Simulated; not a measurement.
How ZrH$_{2}$ stores the work of compression

These are results of DFT PBE, scalar-relativistic, plane waves, PAW, not measurements. Settings: 420 eV cutoff, 16×16×16 k-mesh, Gaussian smearing of 0.10 eV, no spin polarisation.

Reference structure (relaxed):

```yaml
crystal:
  lattice:
    - [-1.76741, 1.76741, 2.20851]
    - [1.76741, -1.76741, 2.20851]
    - [1.76741, 1.76741, -2.20851]
  atoms:
    - { symbol: Zr, position: [0.00000, 0.00000, 0.00000] }
    - { symbol: H, position: [0.75000, 0.25000, 0.50000] }
    - { symbol: H, position: [0.25000, 0.75000, 0.50000] }
```

Cell and atoms were relaxed at each target pressure within the start's symmetry (I4/mmm), at zero temperature; other phases can be more stable under pressure. H = E + PV with P the target; E is the free energy at the smearing used, whose derivative the pressure is, per atom and counted from zero pressure. The mesh named is that at zero pressure; some other pressures ran on another.

```csv
P (GPa),V (Å³/atom),E − E0 (meV),H − H0 (meV)
0,9.198,0.0,0.0
1,9.129,0.2,57.2
4,8.935,3.2,226.3
12,8.495,24.8,661.0
25,7.939,87.7,1326.5
50,7.183,260.6,2502.4
90,6.382,603.1,4188.2
```

Question: Thermodynamics gives dH/dP = V along a relaxed path. Integrate V over P by the trapezoid rule and compare with the computed enthalpies.

Answer: With 1 eV/Å³ = 160.22 GPa, each step adds the mean volume times ΔP / 160.22:
```csv
P (GPa),∫V dP (meV),H − H0 (meV),difference (meV)
1,57.2,57.2,0.0
4,226.3,226.3,0.0
12,661.5,661.0,0.4
25,1328.2,1326.5,1.7
50,2508.0,2502.4,5.6
90,4201.4,4188.2,13.3
```

V(P) curves upward, so the trapezoid rule runs high; integrating a smooth curve through the same points puts that excess at about 12.4 meV at 90 GPa, against the 13.3 meV found.

Question: At 90 GPa, how much of the enthalpy change is stored energy and how much is the PV term?

Answer: E rises by 603 meV/atom and PV is 90 × 6.382 / 160.22 = 3585 meV/atom, so PV makes 86 % of ΔH. So between rival structures at high pressure a small difference in volume can outweigh the difference in energy: 1 % of this volume is worth 35.9 meV/atom at this pressure.

Question: What bulk modulus do the lowest pressures give?

Answer: From the pressures that the runs reached, -1.01 GPa (9.270 Å³) and 1.00 GPa (9.129 Å³), B = −ΔP/Δln V = 2.01 / 0.0154 = 131 GPa, a mean over that range.

Cost: 8 of the runs behind this (inputs of 3 atoms) needed 25 to 69 s of wall time each (median 33 s), on one thread (processor not recorded). Of these: PBE cell relaxation, 25 s. The program was a development build.
